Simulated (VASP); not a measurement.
# Relaxation of the cell for 8 systems

PBE with TS, VASP 6.6.1.

| System | Space group | k mesh | Volume (Å³) |
|---|---|---|---|
| WS₂ | R3m | 7 × 7 × 7 | 52.951 |
| WS₂ | P6_3/mmc | 7 × 7 × 2 | 106.525 |
| PtS₂ | P-3m1 | 6 × 6 × 4 | 54.472 |
| TiSe₂ | P-3m1 | 6 × 6 × 3 | 62.794 |
| PtSe₂ | P-3m1 | 6 × 6 × 4 | 61.112 |
| Sb | R-3m | 6 × 6 × 6 | 62.026 |
| MoTe₂ | P6_3/mmc | 6 × 6 × 2 | 150.284 |
| Bi₂Te₃ | R-3m | 7 × 7 × 7 | 173.462 |

## Input for Bi₂Te₃ (R-3m)

INCAR.step1:
```
  GGA = PE
  IVDW = 2
  ISMEAR = 0
  SIGMA = 0.03
  LWAVE = F
  LCHARG = F
  NSW = 80
  PREC = Accurate
  LASPH = T
  LREAL = F
  ALGO = Normal
  EDIFF = 1E-6
  NELM = 120
  GGA_COMPAT = F
  IBRION = 2
  ISIF = 3
  EDIFFG = -0.005
  NELMIN = 4
  ENCUT = 640
  EFERMI = MIDGAP
  KPAR = 8
  POTIM = 0.5
```

INCAR.step3, as INCAR.step1 but for:
```
- NSW = 80
- IBRION = 2
- ISIF = 3
- EDIFFG = -0.005
- NELMIN = 4
- POTIM = 0.5
+ ISIF = 2
```

KPOINTS:
```
Automatic mesh
0
Gamma
  7 7 7
  0 0 0
```

POSCAR.step1:
```
Bi2Te3
1.0
    2.1930000000      1.2661291403     10.1656666667
   -2.1930000000      1.2661291403     10.1656666667
    0.0000000000     -2.5322582807     10.1656666667
Bi Te
2 3
Direct
    0.6000000000      0.6000000000      0.6000000000
    0.4000000000      0.4000000000      0.4000000000
    0.7905000000      0.7905000000      0.7905000000
    0.2095000000      0.2095000000      0.2095000000
    0.0000000000      0.0000000000      0.0000000000
```

Commands (each step's output is kept before the next begins):
```
cat potpaw_PBE.64/Bi_d/POTCAR potpaw_PBE.64/Te/POTCAR > POTCAR
cp INCAR.step1 INCAR
cp POSCAR.step1 POSCAR
mpirun -np 8 vasp_std > vasp.out
cp CONTCAR POSCAR
mpirun -np 8 vasp_std > vasp.out
cp CONTCAR POSCAR
cp INCAR.step3 INCAR
mpirun -np 8 vasp_std > vasp.out
```

Run times: 8 timed runs behind this (inputs of 2 to 6 atoms) took 63 s to 73 min of wall time each (median 8.3 min), on 1 to 8 MPI ranks of various AMD EPYC and Intel Xeon processors. The hosts were shared with other jobs.
